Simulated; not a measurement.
Crystal: EuMg2Sb2.

```
Eu Sb Mg
1.0
     4.69500    0.00000    0.00000
    -2.34750    4.06599    0.00000
     0.00000    0.00000    7.72400
Eu Sb Mg
1 2 2
Direct
  0.00000 0.00000 0.00000
  0.33333 0.66667 0.25290
  0.66667 0.33333 0.74710
  0.66667 0.33333 0.36920
  0.33333 0.66667 0.63080
```

Base run:

* Program: an electronic-structure code
* Functional: BLYP
* Potentials or basis: built-in PAW
* Cutoff: 420 eV
* Density cutoff: 1680 eV
* k mesh: 7 × 7 × 4
* Occupations: fermi-dirac, width 0.05 eV
* Spin: collinear spin, ferromagnetic start
* Starting moments: [7.0, 0.0, 0.0, 0.0, 0.0] μB

Its results: band gap on the k mesh none (metal or under the smearing width); pressure 2.2 GPa; net moment 7.00 μB per cell; site moments Eu +6.88; Sb -0.02; Mg -0.00 μB; largest force 0.017 eV/Å.

Task: The run is repeated on the same cell with these changes: functional from BLYP to PBEsol. What comes out?

Result: Band gap on the k mesh none (metal or under the smearing width); pressure -1.3 GPa; net moment 7.00 μB per cell; site moments Eu +6.85; Sb -0.02; Mg -0.00 μB; largest force 0.191 eV/Å.

PBEsol binds more tightly than BLYP, so the same cell stands under less pressure.

Caveats: spin-orbit coupling is left out, which moves the levels of the heavy elements; a cell with one magnetic atom can't hold antiferromagnetic order, which such compounds often take; without U or exact exchange the f levels are misplaced, which can close gaps and shift moments and volumes; the PAW data sets come from PBE, with cores solved anew for the run's functional, which leaves a small shift of forces and pressure; the potentials were made for another functional, which shifts forces and pressure (some runs).

Not every run made on this cell is shown here.

Wall-clock times with 5 atoms in the input: BLYP band structure, 16 s on 2 threads of AMD EPYC 9R45 (Zen 5); PBEsol band structure, 52 s on 2 threads of Arm Neoverse V1. Launch command: `dft run input.yaml --threads 2 --pin off --max-ram 5632MiB --backend cpu --events-out ev --progress --plain --runs-dir out`. The times give a sense of scale, and aren't a controlled comparison. The hosts were shared with other jobs. The program was a development build.
